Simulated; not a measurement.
B5W2:

```
W B
1.0
     1.50550    0.86920    6.90690
    -1.50550    0.86920    6.90690
     0.00000   -1.73840    6.90690
W B
2 5
Direct
  0.92500 0.92500 0.92500
  0.07500 0.07500 0.07500
  0.50000 0.50000 0.50000
  0.66700 0.66700 0.66700
  0.33300 0.33300 0.33300
  0.81400 0.81400 0.81400
  0.18600 0.18600 0.18600
```

The cell isn't the ideal one: strained by -1 %.

| Item | Value |
| --- | --- |
| Program | unnamed code |
| Task | relaxation of the atoms |
| Functional | PBE |
| Potentials or basis | built-in PAW |
| Cutoff | 420 eV (not typed: the program's choice for these potentials) |
| k mesh | 7 × 7 × 7 |
| Occupations | fermi-dirac, width 0.05 eV |
| Spin | no spin polarisation |

At the start: volume 7.75 Å³/atom.

Task: Where does the relaxation end?

Result: Over 4 steps the energy falls by 4.5 meV/atom; space group R-3m (No. 166, to 0.05 Å).

Step by step:
```tsv
step	energy change (eV)	largest force (eV/Å)
1	0.0000	0.4822
2	-0.0250	0.2448
3	-0.0315	0.0126
4	-0.0315	0.0014
```

Final structure:
```
W B
1.0
     1.50550    0.86920    6.90690
    -1.50550    0.86920    6.90690
     0.00000   -1.73840    6.90690
W B
2 5
Direct
  0.92393 0.92393 0.92393
  0.07607 0.07607 0.07607
  0.50000 0.50000 0.50000
  0.66883 0.66883 0.66883
  0.33117 0.33117 0.33117
  0.81462 0.81462 0.81462
  0.18538 0.18538 0.18538
```

Caveat: the thresholds are loose for stress.

Timing: the PBE relaxation behind this (7 atoms in its input) took 4.2 s of wall time on 4 threads of Arm Neoverse V2, with a peak memory of 0.4 GiB. Launch command: `dft run input.yaml --threads 4 --pin off --max-ram 11264MiB --backend cpu --events-out ev --progress --plain --runs-dir out`. The host was shared, and the program was a development build.
